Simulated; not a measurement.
A 4-atom cell of BiF3 from a published structure at its r2SCAN+rVV10 geometry, run in a plane-wave code at 4 levels of theory. Non-magnetic calculation; the starting structure is a published one, and the numbers are computed.

The PBE+SOC input:
```yaml
crystal:
  lattice:
    - [0.0, 2.8429605439, 2.8429605439]
    - [2.8429605439, 0.0, 2.8429605439]
    - [2.8429605439, 2.8429605439, 0.0]
  atoms:
    - { symbol: Bi, position: [0.0, 0.0, 0.0] }
    - { symbol: F, position: [0.5, 0.5, 0.5] }
    - { symbol: F, position: [0.25, 0.25, 0.25] }
    - { symbol: F, position: [0.75, 0.75, 0.75] }
kpoints:
  mp_grid: { grid: [8, 8, 8] }
  band_path:
    path:
      - [0.0, 0.0, 0.0]
      - [0.5, 0.0, 0.5]
      - [0.625, 0.25, 0.625]
      - [0.375, 0.375, 0.75]
      - [0.5, 0.5, 0.5]
      - [0.5, 0.25, 0.75]
      - [0.3, 0.0, 0.3]
    npoints: 1
hamiltonian:
  xc: pbe
scf:
  occupations: { method: fixed }
  n_extra_bands: 10
magnetization:
  noncollinear: true
  spin_orbit: true
output:
  forces: true
  stress: true
  eigenvalues: true
```

Main results, then, where recorded, the levels near the gap in eV from the Fermi energy (columns number the bands from 0), one row a point of the path (Γ, X, U, K, L, W, Γ–X (0.60)):
```
Crystal: 4 atoms, lattice volume = 45.956 Å³
Symmetry: 48 space group operations + 48 with time reversal
Magnetic group: BNS 225.117 (UNI 1619)
```
```
Basis set: ecut = 420 eV, 893 PW (Γ)
k-points: 29 of 512
SCF converged after 8 iterations
Free energy (F): -14863.151391 eV
Fermi energy:    9.068251 eV
--- Stress (GPa, compression-positive) ---
        7.939166       0.000000       0.000000
        0.000000       7.939166       0.000000
        0.000000       0.000000       7.939166
  P = ⅓ Tr σ = 7.9392 GPa (79.392 kbar)
```
```tsv
band_30	band_31	band_32	band_33	band_34	band_35	band_36	band_37	band_38	band_39	band_40	band_41
-1.518	-1.518	-1.117	-1.117	-1.117	-1.117	4.256	4.256	7.185	7.185	7.185	7.185
-1.222	-1.222	-0.220	-0.220	-0.194	-0.194	4.171	4.171	6.907	6.907	8.130	8.130
-0.798	-0.798	-0.285	-0.285	-0.212	-0.212	4.273	4.273	6.684	6.684	7.437	7.437
-0.798	-0.798	-0.285	-0.285	-0.212	-0.212	4.273	4.273	6.684	6.684	7.437	7.437
-0.405	-0.405	-0.370	-0.370	-0.346	-0.346	3.771	3.771	6.144	6.144	6.928	6.928
-0.539	-0.539	-0.516	-0.516	0.000	0.000	4.322	4.322	6.688	6.688	7.343	7.343
-0.379	-0.379	-0.337	-0.337	-0.129	-0.129	3.489	3.489	6.512	6.512	7.817	7.817
```

With PBE+SOC the valence top lies at W and the conduction bottom at Γ–X (0.60 of the way from Γ), 3.49 eV higher; the smallest vertical gap, at Γ–X (0.60 of the way from Γ), is 3.62 eV.

Question: In the first input these blocks are replaced (the band path and keys that only write files left aside):
```yaml
kpoints:
  mp_grid: { grid: [4, 4, 4] }
hamiltonian:
  xc: hse06
output:
  eigenvalues: true
```
What comes out?

Answer:
```
Basis set: ecut = 420 eV, 893 PW (Γ)
k-points: 8 of 64
Exchange kernel: α = 0.2500, screened, ω = 0.2079 Å⁻¹, Wigner–Seitz truncation, v(0) = 1027.6076 eV·Å³, q-mesh 4×4×4
hybrid outer 1: dexx = +1.794e-2 eV, tail = 6.04e-5 eV
hybrid outer 2: dexx = +9.576e-7 eV, tail = 2.97e-8 eV, Δε = 4.45e-3 eV
hybrid SCF converged: 2 outer / 12 inner (+6 warm-up)
Free energy (F): -14836.552386 eV
Fermi energy:    7.695708 eV
```
```tsv
band_30	band_31	band_32	band_33	band_34	band_35	band_36	band_37	band_38	band_39	band_40	band_41
-1.549	-1.549	-1.195	-1.195	-1.195	-1.195	5.925	5.925	9.004	9.004	9.004	9.004
-1.018	-1.018	-0.307	-0.307	-0.275	-0.275	5.825	5.825	8.758	8.758	10.051	10.051
-0.894	-0.894	-0.370	-0.370	-0.241	-0.241	5.961	5.961	8.494	8.494	9.297	9.297
-0.894	-0.894	-0.370	-0.370	-0.241	-0.241	5.961	5.961	8.494	8.494	9.297	9.297
-0.498	-0.498	-0.433	-0.433	-0.429	-0.429	5.428	5.428	7.919	7.919	8.737	8.737
-0.636	-0.636	-0.607	-0.607	0.000	0.000	6.023	6.023	8.496	8.496	9.195	9.195
-0.467	-0.467	-0.423	-0.423	-0.029	-0.029	5.153	5.153	8.335	8.335	9.704	9.704
```
The HSE06+SOC gap is indirect, 5.15 eV (W to Γ–X (0.60 of the way from Γ)), below the direct gap of 5.18 eV at Γ–X (0.60 of the way from Γ).

DDH-PBE0. Against the first input these blocks differ (the band path and keys that only write files left aside):
```yaml
crystal:
  host: atoms
kpoints:
  mp_grid: { grid: [6, 6, 6] }
hamiltonian:
  xc:
    exchange: pbe
    correlation: pbe
    exx: { coeff: inverse_dielectric }
scf:
  occupations: { method: fixed }
  n_extra_bands: 5
```
(magnetization left out)

```
ε∞ on k-mesh 4×4×4 of a primitive cell: xx 4.6631, yy 4.6631, zz 4.6631; 3/Tr ε∞, of that cell with its empty space = 0.21444974889549764
Basis set: ecut = 420 eV, 893 PW (Γ)
k-points: 16 of 216
hybrid outer 1: dexx = +1.504e-2 eV, tail = 4.29e-5 eV
hybrid outer 2: dexx = +6.008e-7 eV, tail = 1.15e-8 eV, Δε = 2.94e-3 eV
hybrid SCF converged: 2 outer / 11 inner (+2 warm-up)
Free energy (F): -14821.968335 eV
Fermi energy:    7.547457 eV
--- Stress (GPa, compression-positive) ---
        2.644157       0.000000       0.000000
        0.000000       2.644157       0.000000
        0.000000       0.000000       2.644157
  P = ⅓ Tr σ = 2.6442 GPa (26.442 kbar)
```
```tsv
band_15	band_16	band_17	band_18	band_19	band_20
-1.237	-1.237	-1.237	8.547	8.547	8.547
-1.027	-0.225	-0.225	7.163	9.619	9.619
-0.826	-0.304	-0.186	7.706	8.727	9.073
-0.826	-0.304	-0.186	7.706	8.727	9.073
-0.393	-0.393	-0.383	7.192	8.310	8.310
-0.555	-0.555	0.052	8.190	8.190	9.089
-0.377	-0.377	0.007	6.423	9.256	9.256
```

The DDH-PBE0 gap is indirect, 6.37 eV (W to Γ–X (0.60 of the way from Γ)), below the direct gap of 6.42 eV at Γ–X (0.60 of the way from Γ). The mean pressure is +2.6 GPa (compression positive), so DDH-PBE0 would enlarge the cell's volume. (The program warns that its thresholds are loose for a hybrid's stress.)

PBE0. Against the first input these blocks differ (the band path and keys that only write files left aside):
```yaml
kpoints:
  mp_grid: { grid: [6, 6, 6] }
hamiltonian:
  xc: pbe0
scf:
  occupations: { method: fixed }
  n_extra_bands: 5
```
(magnetization left out)

```
Basis set: ecut = 420 eV, 893 PW (Γ)
k-points: 16 of 216
hybrid outer 1: dexx = +2.328e-2 eV, tail = 6.07e-5 eV
hybrid outer 2: dexx = +7.682e-7 eV, tail = 4.89e-8 eV, Δε = 4.26e-3 eV
hybrid SCF converged: 2 outer / 10 inner (+2 warm-up)
Free energy (F): -14822.007801 eV
Fermi energy:    7.284662 eV
--- Stress (GPa, compression-positive) ---
        1.896195       0.000000       0.000000
        0.000000       1.896195       0.000000
        0.000000       0.000000       1.896195
  P = ⅓ Tr σ = 1.8962 GPa (18.962 kbar)
```
```tsv
band_15	band_16	band_17	band_18	band_19	band_20
-1.249	-1.249	-1.249	8.927	8.927	8.927
-0.988	-0.240	-0.240	7.526	10.013	10.013
-0.842	-0.319	-0.189	8.077	9.109	9.461
-0.842	-0.319	-0.189	8.077	9.109	9.461
-0.409	-0.409	-0.390	7.560	8.689	8.689
-0.571	-0.571	0.054	8.568	8.568	9.475
-0.392	-0.392	0.025	6.787	9.646	9.646
```

PBE0 gives an indirect gap of 6.73 eV, from W to Γ–X (0.60 of the way from Γ); the least direct gap is 6.76 eV at Γ–X (0.60 of the way from Γ). The mean pressure is +1.9 GPa (compression positive), so PBE0 would enlarge the cell's volume. The stress of a hybrid is loosely converged here.

The hybrids run on coarser meshes, which limits their stresses and small splittings of levels.

Totals of different functionals, or with and without spin-orbit coupling, can't be compared.

Only the levels marked +SOC include spin-orbit coupling.

The meshes of the hybrids are coarse, so their gaps aren't converged to the digits shown.

Run times: 8 timed runs behind this (inputs of 4 atoms) took 1.9 s to 2 min of wall time each (median 24 s), on 2 threads (processor not recorded). Of these: PBE band structure, 1.9 s; r2SCAN+rVV10 relaxation, 23 s; PBE0 single point, 89 s. Launch command: `dft run input.yaml --threads 2 --pin off --max-ram 2211MiB --backend cpu --events-out ev --progress --plain --runs-dir out`. This isn't a like-for-like benchmark. The program was a development build.
